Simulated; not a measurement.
Te:

```
CELL_PARAMETERS angstrom
2.30590 1.33131 1.69095
-2.30590 1.33131 1.69095
0.00000 -2.66263 1.69095
ATOMIC_POSITIONS crystal
Te 0.50000 0.50000 0.50000
```

This isn't the form of Te at room conditions, which is trigonal, of chains.

Base run:

```yaml
Program: an electronic-structure code
Functional: r2SCAN
Potentials_or_basis: all-electron LAPW, scalar-relativistic
Cutoff: 179 eV (chosen from the basis error)
Basis_error_allowed: 0.001 eV/atom
k_mesh: 9 × 9 × 9
Occupations: fermi-dirac, width 0.05 eV
Spin: no spin polarisation
```

Its results: pressure 2.1 GPa.

**Question.** The run is repeated on the same cell with these changes: functional from r2SCAN to PBEsol. What comes out?

**Answer.** Pressure -0.1 GPa.

Of two timed runs behind this, the shorter took 5.7 s of wall time and the longer 7.3 s, on one thread of Intel Xeon Platinum 8488C (Sapphire Rapids). The hosts were shared, and the program was a development build.
